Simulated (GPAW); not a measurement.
Runs of GPAW 26.7.0 on CuCl. The structure is trigonal, space group R3m (No. 160). Conventional cell: a = 3.834 Å, b = 3.834 Å, c = 9.206 Å, α = 90.00°, β = 90.00°, γ = 120.00°. Cu (site symmetry 3m) is surrounded by 4 Cl at 2.32 to 2.38 Å. Cl (site symmetry 3m) has 4 Cu at 2.32 to 2.38 Å as nearest neighbours. The cell is a database's computed one.

```tsv
task	level	U	smearing	response ecut	maxiter	response k mesh	response bands	kernels	gap on the mesh (eV)
dielectric tensor	PBE+U	Cu d U = 2.0 eV	fermi-dirac 0.001 eV	80 eV	150	15 × 15 × 15	29	["RPA"]	0.96
dielectric tensor	PBE+U	Cu d U = 4.0 eV	fermi-dirac 0.001 eV	80 eV	150	15 × 15 × 15	29	["RPA"]	1.38
single point	PBE	-	fermi-dirac 0.05 eV	-	120	-	-	-	0.54
dielectric tensor	PBE	-	fermi-dirac 0.001 eV	80 eV	150	15 × 15 × 15	29	["RPA"]	0.54
dielectric tensor	PBE+U	Cu d U = 6.0 eV	fermi-dirac 0.001 eV	80 eV	150	15 × 15 × 15	29	["RPA"]	(a)
```

Alike in all rows: potentials or basis GPAW PAW data sets (gpaw-data 1.2.1), pw; no spin polarisation; cell as given; k mesh 7 × 7 × 7; cutoff (eV) 500.

Task: Fill in the values left out.

Result: (a) 1.81.

Caveats: the long-wavelength limit can be off by several per cent where d states take part (some runs); an odd mesh through Γ misses points on the zone boundary, where band edges often lie (some runs); response on these states lacks terms of the Hamiltonian (some runs); the gap is small at this level, which inflates the dielectric constant (some runs).

Time and hardware: 5 timed runs behind this (inputs of 2 atoms) took 38 s to 5.6 min of wall time each (median 5.1 min), on one thread of Intel Xeon at 2.5 GHz (Skylake/Cascade Lake). Of these: PBE single point, 38 s. The hosts were shared with other jobs, which can slow a run.
